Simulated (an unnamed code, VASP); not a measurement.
## VClO: VASP beside the unnamed code

Aim: how closely do two programs agree when they are given the same cell, functional and k mesh? The cell is taken from a series of VASP runs on this material, whose earlier steps may have relaxed, scaled or displaced it; both programs get it as it stands.

Calculated with the unnamed code; plane waves, with VASP 6.6.1 beside it; relaxation of cell and atoms at LDA, DFT+U.

**1. Starting point**

It takes space group Pmmn (No. 59, orthorhombic). Conventional cell: a = 3.412 Å, b = 3.664 Å, c = 7.381 Å, α = 90.00°, β = 90.00°, γ = 90.00°. Nearest to V lie 4 O at 1.88 to 2.20 Å and 2 Cl at 2.31 Å. Nearest to Cl lie 2 V at 2.31 Å. O has 4 V at 1.88 to 2.20 Å nearest. Farther neighbours and most contacts between anions are not listed.

As a file:

```cif
data_structure
_symmetry_space_group_name_H-M 'P 1'
_symmetry_Int_Tables_number 1
_cell_length_a 3.4115
_cell_length_b 3.6640
_cell_length_c 7.3810
_cell_angle_alpha 90.000
_cell_angle_beta 90.000
_cell_angle_gamma 90.000
_cell_volume 92.26
loop_
_atom_site_label
_atom_site_type_symbol
_atom_site_fract_x
_atom_site_fract_y
_atom_site_fract_z
_atom_site_occupancy
V1 V 0.50000 0.00000 0.87654 1
V2 V 0.00000 0.50000 0.12346 1
Cl3 Cl 0.00000 0.00000 0.66544 1
Cl4 Cl 0.50000 0.50000 0.33456 1
O5 O 0.00000 0.00000 0.06398 1
O6 O 0.50000 0.50000 0.93602 1
```

**2. VASP: relaxation of cell and atoms, LDA, DFT+U**

The relaxed volume is the usual yardstick between codes: its relative difference is about their pressure difference at one cell divided by the bulk modulus.

Lines of VASP's logs that name or quote its potential files are left out.

INCAR reads:

```
SYSTEM = VClO
PREC = Accurate
ENCUT = 520
EDIFF = 1E-07
NELM = 100
ISMEAR = 0
SIGMA = 0.03
LREAL = .FALSE.
ALGO = Normal
GGA = CA
NBANDS = 32
LDAU = .TRUE.
LDAUTYPE = 2
LDAUL = 2 -1 -1
LDAUU = 3.25 0 0
LDAUJ = 0 0 0
LDAUPRINT = 1
LASPH = .TRUE.
LMAXMIX = 4
LORBIT = 11
LWAVE = .FALSE.
LCHARG = .FALSE.
KPAR = 4
IBRION = 2
NSW = 50
ISIF = 3
EDIFFG = -0.002
```

POSCAR reads:

```
VClO
1.0
    3.4115205815      0.0000000000      0.0000000000
    0.0000000000      3.6639518225      0.0000000000
    0.0000000000      0.0000000000      7.3810278720
V Cl O
2 2 2
Direct
    0.5000000000      0.0000000000      0.8765433961
    0.0000000000      0.5000000000      0.1234566039
    0.0000000000      0.0000000000      0.6654403164
    0.5000000000      0.5000000000      0.3345596836
    0.0000000000      0.0000000000      0.0639759543
    0.5000000000      0.5000000000      0.9360240457
```

KPOINTS reads:

```
Automatic mesh
0
Gamma
6 6 4
0 0 0
```

Potentials, in the order of the species: V_sv, Cl and O (LDA family, release 64).

Command:

```console
> mpirun -np 4 vasp_std
```

Numbers of over 12 decimals in the logs are rounded to 6 here.

Output:

```text
[banner, memory and clock lines left out]
running    4 mpi-ranks, on    1 nodes
 distrk:  each k-point on    1 cores,    4 groups
 distr:  one band on    1 cores,    1 groups

 POSCAR found type information on POSCAR V ClO
 POSCAR found :  3 types and       6 ions
 LDA part: xc-table for (Slater(with rela. corr.)+CA(PZ))
 , standard interpolation
 POSCAR, INCAR and KPOINTS ok, starting setup
 FFT: planning ... GRIDC
 FFT: planning ... GRID_SOFT
 FFT: planning ... GRID
 WAVECAR not read
 entering main loop
       N       E                     dE             d eps       ncg     rms          rms(c)
DAV:   1     0.642769000567E+03    0.64277E+03   -0.29343E+04  3288   0.164E+03
DAV:   2     0.143487694661E+02   -0.62842E+03   -0.61183E+03  3464   0.483E+02
DAV:   3    -0.471232522660E+02   -0.61472E+02   -0.60805E+02  3896   0.146E+02
DAV:   4    -0.486841055784E+02   -0.15609E+01   -0.15517E+01  3768   0.223E+01
DAV:   5    -0.487078960643E+02   -0.23790E-01   -0.23780E-01  3632   0.310E+00    0.351E+01
DAV:   6    -0.406734566161E+02    0.80344E+01   -0.86705E+01  3880   0.662E+01    0.146E+01
DAV:   7    -0.396303361817E+02    0.10431E+01   -0.23854E+01  3960   0.397E+01    0.121E+01
DAV:   8    -0.394321787192E+02    0.19816E+00   -0.46239E+00  3848   0.149E+01    0.313E+00
DAV:   9    -0.395284689817E+02   -0.96290E-01   -0.24537E-01  4048   0.387E+00    0.291E+00
DAV:  10    -0.395686314366E+02   -0.40162E-01   -0.35700E-02  4008   0.140E+00    0.266E+00
DAV:  11    -0.397310418938E+02   -0.16241E+00   -0.30402E-01  4040   0.431E+00    0.102E+00
DAV:  12    -0.397495027823E+02   -0.18461E-01   -0.71201E-02  4096   0.202E+00    0.487E-01
DAV:  13    -0.397513588510E+02   -0.18561E-02   -0.93216E-03  3640   0.752E-01    0.250E-01
DAV:  14    -0.397517351593E+02   -0.37631E-03   -0.20799E-03  4056   0.412E-01    0.133E-01
DAV:  15    -0.397519901298E+02   -0.25497E-03   -0.11487E-03  3808   0.256E-01    0.453E-02
DAV:  16    -0.397519490664E+02    0.41063E-04   -0.31736E-04  3624   0.158E-01    0.563E-02
DAV:  17    -0.397520191818E+02   -0.70115E-04   -0.11151E-04  3672   0.822E-02    0.101E-02
DAV:  18    -0.397520186142E+02    0.56756E-06   -0.59371E-06  3784   0.205E-02    0.834E-03
DAV:  19    -0.397520198106E+02   -0.11963E-05   -0.19812E-06  4000   0.111E-02    0.356E-03
DAV:  20    -0.397520199571E+02   -0.14657E-06   -0.59865E-07  3592   0.628E-03    0.131E-03
DAV:  21    -0.397520199553E+02    0.18872E-08   -0.29056E-08  2176   0.142E-03
   1 F= -.39752020E+02 E0= -.39752009E+02  d E =-.397520E+02
[...]
2 F= -.39752022E+02 E0= -.39752012E+02  d E =-.248814E-05
[...]
3 F= -.39752023E+02 E0= -.39752012E+02  d E =-.265473E-05
 curvature:  -0.82 expect dE=-0.359E-05 dE for cont linesearch -0.257E-07
 trial: gam= 1.21521 g(F)=  0.646E-06 g(S)=  0.374E-05 ort =-0.350E-06 (trialstep = 0.473E+00)
 search vector abs. value=  0.928E-05
 bond charge predicted
       N       E                     dE             d eps       ncg     rms          rms(c)
DAV:   1    -0.397520277406E+02   -0.51124E-05   -0.26994E-04  3088   0.160E-01    0.176E-02
DAV:   2    -0.397520250066E+02    0.27340E-05   -0.18961E-05  3280   0.335E-02    0.837E-03
DAV:   3    -0.397520238761E+02    0.11305E-05   -0.25709E-06  3816   0.119E-02    0.419E-03
DAV:   4    -0.397520236436E+02    0.23245E-06   -0.76715E-07  3480   0.699E-03    0.110E-03
DAV:   5    -0.397520236498E+02   -0.61355E-08   -0.87710E-08  2064   0.279E-03
   4 F= -.39752024E+02 E0= -.39752013E+02  d E =-.103978E-05
 trial-energy change:   -0.000001  1 .order   -0.000001   -0.000002   -0.000001
 step:   0.7486(harm=  0.7486)  dis= 0.00016  next Energy=   -39.752024 (dE=-0.148E-05)
 reached required accuracy - stopping structural energy minimisation
```

Hardware: 4 MPI ranks of Intel Xeon Platinum 8488C (Sapphire Rapids), shared host.

OUTCAR, selected parts (step 2):

```text
ion  position               nearest neighbor table
   1  0.500  0.000  0.877-   6 1.88   6 1.88   5 2.20   5 2.20   3 2.31   3 2.31
   2  0.000  0.500  0.123-   5 1.88   5 1.88   6 2.20   6 2.20   4 2.31   4 2.31
   3  0.000  0.000  0.665-   1 2.31   1 2.31
   4  0.500  0.500  0.335-   2 2.31   2 2.31
   5  0.000  0.000  0.064-   2 1.88   2 1.88   1 2.20   1 2.20
   6  0.500  0.500  0.936-   1 1.88   1 1.88   2 2.20   2 2.20

  LATTYP: Found a simple orthorhombic cell.
 ALAT       =     3.4115205815
 B/A-ratio  =     1.0739937617
 C/A-ratio  =     2.1635595318

 Subroutine GETGRP returns: Found  8 space group operations
 (whereof  4 operations were pure point group operations)

The static configuration has the point symmetry C_2v.
 The point group associated with its full space group is D_2h.

 Found     48 irreducible k-points:

   k-points           NKPTS =     48   k-points in BZ     NKDIM =     48   number of bands    NBANDS=     32

   dimension x,y,z NGX =    28 NGY =   28 NGZ =   56
   dimension x,y,z NGXF=    56 NGYF=   56 NGZF=  112

   ENCUT  =  520.0 eV  38.22 Ry    6.18 a.u.   6.34  6.81 13.72*2*pi/ulx,y,z

   NELECT =      52.0000    total number of electrons

 k-points in reciprocal lattice and weights: Automatic mesh
   0.00000000  0.00000000  0.00000000       0.007
   0.16666667  0.00000000  0.00000000       0.014
   0.33333333  0.00000000  0.00000000       0.014
   0.50000000  0.00000000  0.00000000       0.007
   0.00000000  0.16666667  0.00000000       0.014
   0.16666667  0.16666667  0.00000000       0.028
   0.33333333  0.16666667  0.00000000       0.028
   0.50000000  0.16666667  0.00000000       0.014
   0.00000000  0.33333333  0.00000000       0.014
[...]
0.33333333  0.50000000  0.50000000       0.014
   0.50000000  0.50000000  0.50000000       0.007

atom =   1  type =  1  l = 2

 onsite density matrix

spin component  1

  0.0882  0.0000  0.0000  0.0000  0.0000
  0.0000  0.1135  0.0000  0.0000  0.0000
  0.0000  0.0000  0.7484  0.0000 -0.2333
  0.0000  0.0000  0.0000  0.1678  0.0000
  0.0000  0.0000 -0.2333  0.0000  0.3882

spin component  2

 occupancies and eigenvectors

  o =  0.0882  v =  1.0000  0.0000  0.0000  0.0000  0.0000  0.0000  0.0000  0.0000  0.0000  0.0000      0.0000  0.0000  0.0000  0.0000  0.0000  0.0000  0.0000  0.0000  0.0000  0.0000
  o =  0.0882  v =  0.0000  0.0000  0.0000  0.0000  0.0000  1.0000  0.0000  0.0000  0.0000  0.0000      0.0000  0.0000  0.0000  0.0000  0.0000  0.0000  0.0000  0.0000  0.0000  0.0000
  o =  0.1135  v =  0.0000  1.0000  0.0000  0.0000  0.0000  0.0000  0.0000  0.0000  0.0000  0.0000      0.0000  0.0000  0.0000  0.0000  0.0000  0.0000  0.0000  0.0000  0.0000  0.0000
  o =  0.1135  v =  0.0000  0.0000  0.0000  0.0000  0.0000  0.0000  1.0000  0.0000  0.0000  0.0000      0.0000  0.0000  0.0000  0.0000  0.0000  0.0000  0.0000  0.0000  0.0000  0.0000
  o =  0.1678  v =  0.0000  0.0000 -0.0000  1.0000 -0.0000  0.0000  0.0000  0.0000  0.0000  0.0000      0.0000  0.0000  0.0000  0.0000  0.0000  0.0000  0.0000  0.0000  0.0000  0.0000
  o =  0.1678  v =  0.0000  0.0000  0.0000  0.0000  0.0000  0.0000  0.0000 -0.0000  1.0000 -0.0000      0.0000  0.0000  0.0000  0.0000  0.0000  0.0000  0.0000  0.0000  0.0000  0.0000
  o =  0.2736  v =  0.0000  0.0000 -0.4409 -0.0000 -0.8976  0.0000  0.0000  0.0000  0.0000  0.0000      0.0000  0.0000  0.0000  0.0000  0.0000  0.0000  0.0000  0.0000  0.0000  0.0000
  o =  0.2736  v =  0.0000  0.0000  0.0000  0.0000  0.0000  0.0000  0.0000 -0.4409 -0.0000 -0.8976      0.0000  0.0000  0.0000  0.0000  0.0000  0.0000  0.0000  0.0000  0.0000  0.0000
  o =  0.8630  v =  0.0000  0.0000  0.0000  0.0000  0.0000  0.0000  0.0000 -0.8976  0.0000  0.4409      0.0000  0.0000  0.0000  0.0000  0.0000  0.0000  0.0000  0.0000  0.0000  0.0000
  o =  0.8630  v =  0.0000  0.0000 -0.8976  0.0000  0.4409  0.0000  0.0000  0.0000  0.0000  0.0000      0.0000  0.0000  0.0000  0.0000  0.0000  0.0000  0.0000  0.0000  0.0000  0.0000

atom =   2  type =  1  l = 2

 onsite density matrix

spin component  1

spin component  2

 occupancies and eigenvectors

  o =  0.0882  v =  1.0000  0.0000  0.0000  0.0000  0.0000  0.0000  0.0000  0.0000  0.0000  0.0000      0.0000  0.0000  0.0000  0.0000  0.0000  0.0000  0.0000  0.0000  0.0000  0.0000
  o =  0.0882  v =  0.0000  0.0000  0.0000  0.0000  0.0000  1.0000  0.0000  0.0000  0.0000  0.0000      0.0000  0.0000  0.0000  0.0000  0.0000  0.0000  0.0000  0.0000  0.0000  0.0000
  o =  0.1135  v =  0.0000  1.0000  0.0000  0.0000  0.0000  0.0000  0.0000  0.0000  0.0000  0.0000      0.0000  0.0000  0.0000  0.0000  0.0000  0.0000  0.0000  0.0000  0.0000  0.0000
  o =  0.1135  v =  0.0000  0.0000  0.0000  0.0000  0.0000  0.0000  1.0000  0.0000  0.0000  0.0000      0.0000  0.0000  0.0000  0.0000  0.0000  0.0000  0.0000  0.0000  0.0000  0.0000
  o =  0.1678  v =  0.0000  0.0000  0.0000  1.0000  0.0000  0.0000  0.0000  0.0000  0.0000  0.0000      0.0000  0.0000  0.0000  0.0000  0.0000  0.0000  0.0000  0.0000  0.0000  0.0000
  o =  0.1678  v =  0.0000  0.0000  0.0000  0.0000  0.0000  0.0000  0.0000  0.0000  1.0000  0.0000      0.0000  0.0000  0.0000  0.0000  0.0000  0.0000  0.0000  0.0000  0.0000  0.0000
  o =  0.2736  v =  0.0000  0.0000 -0.4409  0.0000 -0.8976  0.0000  0.0000  0.0000  0.0000  0.0000      0.0000  0.0000  0.0000  0.0000  0.0000  0.0000  0.0000  0.0000  0.0000  0.0000
  o =  0.2736  v =  0.0000  0.0000  0.0000  0.0000  0.0000  0.0000  0.0000 -0.4409  0.0000 -0.8976      0.0000  0.0000  0.0000  0.0000  0.0000  0.0000  0.0000  0.0000  0.0000  0.0000
  o =  0.8630  v =  0.0000  0.0000  0.0000  0.0000  0.0000  0.0000  0.0000 -0.8976  0.0000  0.4409      0.0000  0.0000  0.0000  0.0000  0.0000  0.0000  0.0000  0.0000  0.0000  0.0000
  o =  0.8630  v =  0.0000  0.0000 -0.8976  0.0000  0.4409  0.0000  0.0000  0.0000  0.0000  0.0000      0.0000  0.0000  0.0000  0.0000  0.0000  0.0000  0.0000  0.0000  0.0000  0.0000

 average (electrostatic) potential at core
       1 -76.8212       2 -76.8212       3 -94.9658       4 -94.9658       5 -72.5185
       6 -72.5185

 E-fermi :   5.0065

 k-point     1 :       0.0000    0.0000    0.0000
  band No.  band energies     occupation
    ...
     22       1.9974      2.00000
     23       2.0419      2.00000
     24       2.1406      2.00000
     25       4.3711      2.00000
     26       4.6036      2.00000
     27       5.0652      0.00564
     28       6.0276      0.00000
     29       6.8830      0.00000
     30       7.0098      0.00000
     31       7.2918      0.00000
    ...

 k-point     2 :       0.1667    0.0000    0.0000
  band No.  band energies     occupation
    ...
     22       1.6619      2.00000
     23       1.9840      2.00000
     24       2.0111      2.00000
     25       4.6780      2.00000
     26       4.8226      2.00000
     27       5.2244      0.00000
     28       5.9532      0.00000
     29       6.7456      0.00000
     30       6.9302      0.00000
     31       7.2632      0.00000
    ...

 k-point     3 :       0.3333    0.0000    0.0000
  band No.  band energies     occupation
    ...
     22       1.4718      2.00000
     23       1.8791      2.00000
     24       2.0674      2.00000
     25       4.9024      2.00000
     26       4.9374      1.99887
     27       5.5663      0.00000
     28       5.8231      0.00000
     29       6.4564      0.00000
     30       6.7004      0.00000
     31       7.2915      0.00000
    ...

 k-point     4 :       0.5000    0.0000    0.0000
  band No.  band energies     occupation
    ...
     22       1.3302      2.00000
     23       2.0527      2.00000
     24       2.0527      2.00000
     25       4.8750      2.00000
     26       4.8750      2.00000
     27       5.7685      0.00000
     28       5.7685      0.00000
     29       6.4174      0.00000
     30       6.4174      0.00000
     31       7.3972      0.00000
    ...

 k-point     5 :       0.0000    0.1667    0.0000
  band No.  band energies     occupation
    ...
     22       1.6808      2.00000
     23       1.8095      2.00000
     24       2.1258      2.00000
     25       4.4286      2.00000
     26       4.5466      2.00000
     27       5.5824      0.00000
     28       6.1699      0.00000
     29       6.3845      0.00000
     30       6.4194      0.00000
     31       7.8259      0.00000
    ...

 k-point     6 :       0.1667    0.1667    0.0000
  band No.  band energies     occupation
    ...
     22       1.4307      2.00000
     23       1.9773      2.00000
     24       2.0020      2.00000
     25       4.7248      2.00000
     26       4.7826      2.00000
     27       5.6256      0.00000
     28       6.0117      0.00000
     29       6.2702      0.00000
     30       6.4384      0.00000
     31       7.5992      0.00000
    ...

  Total       -0.0071879     -0.0086483     -0.0087998      0.0000000      0.0000000      0.0000000
  in kB       -0.1247980     -0.1501534     -0.1527850      0.0000000      0.0000000      0.0000000
  external PRESSURE =      -0.1425788 kB  Pullay stress =       0.0000000 kB

  energy-cutoff  :      520.00
  volume of cell :       92.28
      direct lattice vectors                 reciprocal lattice vectors
     3.412663118  0.000000000  0.000000000     0.293026286  0.000000000  0.000000000
     0.000000000  3.663902983  0.000000000     0.000000000  0.272932991  0.000000000
     0.000000000  0.000000000  7.380175744     0.000000000  0.000000000  0.135498128

 POSITION                                       TOTAL-FORCE (eV/Angst)
 -----------------------------------------------------------------------------------
      1.70633      0.00000      6.46894         0.000000      0.000000      0.001305
      0.00000      1.83195      0.91124         0.000000      0.000000     -0.001305
      0.00000      0.00000      4.91132         0.000000      0.000000      0.000923
      1.70633      1.83195      2.46886         0.000000      0.000000     -0.000923
      0.00000      0.00000      0.47203         0.000000      0.000000     -0.000476
      1.70633      1.83195      6.90815         0.000000      0.000000      0.000476
 -----------------------------------------------------------------------------------
    total drift:                                0.000000      0.000000      0.000000

  FREE ENERGIE OF THE ION-ELECTRON SYSTEM (eV)
  ---------------------------------------------------
  free  energy   TOTEN  =       -39.7520236498 eV

  energy  without entropy=      -39.7520028883  energy(sigma->0) =      -39.75201327

 reached required accuracy - stopping structural energy minimisation

 total charge
# of ion       s       p       d       tot
------------------------------------------
    1        2.244   6.245   2.981  11.470
    2        2.244   6.245   2.981  11.470
    3        1.598   3.521   0.000   5.119
    4        1.598   3.521   0.000   5.119
    5        1.553   3.506   0.000   5.059
    6        1.553   3.506   0.000   5.059
--------------------------------------------------
tot         10.792  26.544   5.962  43.298
```

CONTCAR:

```
VClO
   1.00000000000000
     3.4126631180434277    0.0000000000000000    0.0000000000000000
     0.0000000000000000    3.6639029834867847    0.0000000000000000
     0.0000000000000000    0.0000000000000000    7.3801757444472074
  V               Cl              O
     2     2     2
Direct
     0.5000000000000000    0.0000000000000000    0.8765292116720192
     0.0000000000000000    0.5000000000000000    0.1234707883279807
     0.0000000000000000    0.0000000000000000    0.6654741369422397
     0.5000000000000000    0.5000000000000000    0.3345258630577603
     0.0000000000000000    0.0000000000000000    0.0639588038917582
     0.5000000000000000    0.5000000000000000    0.9360411961082419
```

This run has no spin polarisation, so a moment on V, if there is one, isn't seen.

(Part 1 of 2 ends here.)

[Lines on the potential files, build, host, timing and source positions are cut from VASP's logs without a mark.]

[Logs are printed without paths, hosts, clocks, repeated set-up lines and the standing remarks that a program may print on its own settings, such as how far it seeks lower states.]

[Hosts, paths, dates, database ids (printed as entryN), source tags and the programs' standing remarks are cut or masked in the printed files.]
